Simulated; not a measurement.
## YPO4, one structure, two calculations

Cell: a structure deposited in the COD, ions relaxed with PBE at fixed cell.

Space group I4_1/amd:1 (No. 141); a = 6.8780, c = 6.0360 Å.

```csv
site,Wyckoff,site symmetry,x,y,z
Y,4a,-4m2,0.0000,0.5000,0.2500
P,4b,-4m2,0.0000,0.0000,0.5000
O,16h,.m.,0.5000,0.3240,0.8396
```

One atom of each set is listed; the run and its k-mesh use a cell of 12 atoms with edges of 5.72, 5.72, 5.72 Å.

First run. Method: Kohn–Sham DFT, PBE, plane waves and PAW, scalar-relativistic, 420 eV cutoff, Γ-centred 5×5×5 k-points, Fermi–Dirac smearing 0.02 eV.

```
site  V_zz (10²¹ V/m²)     η
   Y             -2.11  0.00
   P             -0.71  0.00
   O              9.10  0.17
```

Second run. The same atoms and settings, except that the functional is r2SCAN and the cutoff is 500 eV.

Problem. Given the first result, estimate the second.

Solution. 

```json
{"site": "Y", "V_zz": "-1.94", "η": "0.00", "change of V_zz": "+0.17"}
{"site": "P", "V_zz": "-0.90", "η": "0.00", "change of V_zz": "-0.19"}
{"site": "O", "V_zz": "9.28", "η": "0.13", "change of V_zz": "+0.18"}
```

The largest change of V_zz is on P, from -0.71 to -0.90. In per cent, |V_zz| changes by -8 on Y, +27 on P, +2 on O (all sites that start above 0.5).

Without spin–orbit coupling (the program notes it for Y) the gradients can shift by some per cent, and by up to a factor of two, as the program warns.
For the second run: The largest force is 0.5 eV/Å, so the atoms aren't at the calculated equilibrium and relaxing them would move these values.

Time and hardware: of two timed runs behind this (inputs of 12 atoms), the shorter took 27 s of wall time and the longer 44 s, on one thread of Arm Neoverse V1. Launch command: `dft run input.yaml --threads 1 --pin off --max-ram 2560MiB --backend cpu --events-out ev --progress --plain --runs-dir out`. The hosts were shared with other jobs. The program was a development build.
